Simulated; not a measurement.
# What is wrong with this input? (VO₂)

Someone meant to compute VO₂ with PBE, plane waves and PAW and wrote this input.

```yaml
crystal:
  lattice:
    - [4.506, 0.0, 0.0]
    - [0.0, 2.899, 0.0]
    - [-0.14422, 0.0, 4.61475]
  atoms:
    - { symbol: V, position: [0.0, 0.0, 0.0], spin: 0.91 }
    - { symbol: V, position: [0.5, 0.5, 0.5], spin: 0.82 }
    - { symbol: O, position: [0.761, 0.5, 0.206] }
    - { symbol: O, position: [0.239, 0.5, 0.794] }
    - { symbol: O, position: [0.726, 0.0, 0.704] }
    - { symbol: O, position: [0.274, 0.0, 0.296] }
basis:
  ecutwfc: 420
kpoints:
  mp_grid: { grid: [1, 1, 1] }
hamiltonian:
  xc: pbe
scf:
  occupations: { method: gaussian, width: 0.1 }
output:
  forces: true
  stress: true
  eigenvalues: true
  populations: true
magnetization:
  spin_polarized: true
```

Command:

```bash
dft run input.yaml --threads 1 --pin off --max-ram 2560MiB --backend cpu --events-out ev --progress --plain --runs-dir out
```

From the log (HF is the Harris–Foulkes energy, dr2 the density residual in eV):

```text
Crystal: 6 atoms, lattice volume = 60.282 Å³
Basis set: ecut = 420 eV, 1169 PW (Γ), exchange–correlation on 64×40×64 points (8 copies of the dense FFT grid, shifted against one another)
Bands: 32, of which v1, the nominal top of the filled ones, is band 25 counted from 1 (24 counted from 0)
Symmetry: 4 space group operations
Space group: P2/m (ITA 10), of the structure as read, at distance tolerance 3.9e-5 Å
k-points: 1
Initial density: superposition of atomic densities
Starting moments: Σ|m| = 1.73 μB on 2 of 6 sites
SCF iter   1: HF=-8092.257419 eV  Δρ=5.73e-2 (↑5.73e-2 ↓5.45e-2) dr2=4.58e0  dr2_m=4.58e-1  M=2.000 μB ∫|m|=2.422 μB
spin=Collinear: Resta preconditioning applied to the charge; magnetization (m = ρ↑ − ρ↓) channel mixes plain (no charge-response kernel on spin).
SCF iter   2: HF=-8090.878773 eV  Δρ=4.34e-2 (↑4.34e-2 ↓3.14e-2) dr2=1.49e0  dr2_m=3.52e-1  M=2.000 μB ∫|m|=2.783 μB
SCF iter   3: HF=-8090.961882 eV  Δρ=2.65e-2 (↑2.65e-2 ↓1.70e-2) dr2=5.23e-1  dr2_m=1.39e-1  M=2.000 μB ∫|m|=3.163 μB
SCF iter   4: HF=-8091.051548 eV  Δρ=6.34e-3 (↑6.34e-3 ↓5.43e-3) dr2=6.07e-2  dr2_m=7.01e-3  M=2.000 μB ∫|m|=3.545 μB
   ...
SCF iter  17: HF=-8091.062810 eV  Δρ=1.88e-5 (↑1.88e-5 ↓9.06e-6) dr2=3.60e-7  dr2_m=2.19e-8  M=2.000 μB ∫|m|=3.569 μB
SCF iter  18: HF=-8091.062810 eV  Δρ=7.71e-6 (↑7.71e-6 ↓3.57e-6) dr2=6.50e-8  dr2_m=3.83e-9  M=2.000 μB ∫|m|=3.569 μB
SCF iter  19: F=-8091.062810 eV  HF=-8091.062810 eV  Δρ=5.06e-6 (↑5.06e-6 ↓2.04e-6) dr2=3.17e-8  dr2_m=1.75e-9  M=2.000 μB ∫|m|=3.569 μB
SCF 1 converged in 19 iterations: F = -8091.062810 eV  dr2 = 3.17e-8
SCF converged after 19 iterations
Magnetization: 2.0000 μB (26.0000 up, 24.0000 down)
Absolute magnetization: 3.5696 μB (∫|ρ↑−ρ↓|, with the PAW one-centre terms)
Per-site moments (μB) at R_I (Å): [(0.9868, 0.7478), (0.9243, 0.7522), (-0.1664, 0.7522), (-0.1664, 0.7522), (-0.1657, 0.7478), (-0.1657, 0.7478)]
Free energy (F): -8091.062810 eV
E sigma→0 (E₀):  -8091.062810 eV
Entropy (-TS):   -0.000000 eV (-0.000 meV/atom)
Fermi energy:    10.102278 eV
--- Forces (eV/Å), atoms counted from 1 ---
  atom   1  V      0.00000000     0.00000000     0.00000000
  atom   2  V      0.00000000     0.00000000     0.00000000
  atom   3  O      1.83165308     0.00000000    -1.64517671
  atom   4  O     -1.83165308     0.00000000     1.64517671
  atom   5  O     -1.34662968     0.00000000    -1.70925263
  atom   6  O      1.34662968     0.00000000     1.70925263
--- Stress (GPa, compression-positive) ---
        3.169118       0.000000       6.053022
        0.000000      52.013543       0.000000
        6.053016       0.000000       8.068060
  P = ⅓ Tr σ = 21.0836 GPa (210.836 kbar)
```

**Question.** The run converged, but its numbers aren't those of the intended crystal and state. Why?

**Answer.** The fault is one k-point for a metal. One point can't sample a Fermi surface. The cure is a converged mesh.

The change to the input (which also takes the starting moments of the reference run):

```diff
 crystal:
   atoms:
-    - { symbol: V, position: [0.0, 0.0, 0.0], spin: 0.91 }
+    - { symbol: V, position: [0.0, 0.0, 0.0], spin: 0.89 }
 kpoints:
-  mp_grid: { grid: [1, 1, 1] }
+  mp_grid: { grid: [8, 12, 8] }
```

With the mended input the run converges and gives a pressure of -2.22 GPa, no gap. The faulty run's energy lay 1.19 eV per atom higher. The faulty run also carried warnings: stability check not made.

The mended run took 90 s on 1 thread of Arm Neoverse V1, with other jobs on the host, peak memory 0.85 GiB.

This form isn't the usual stable structure of the compound.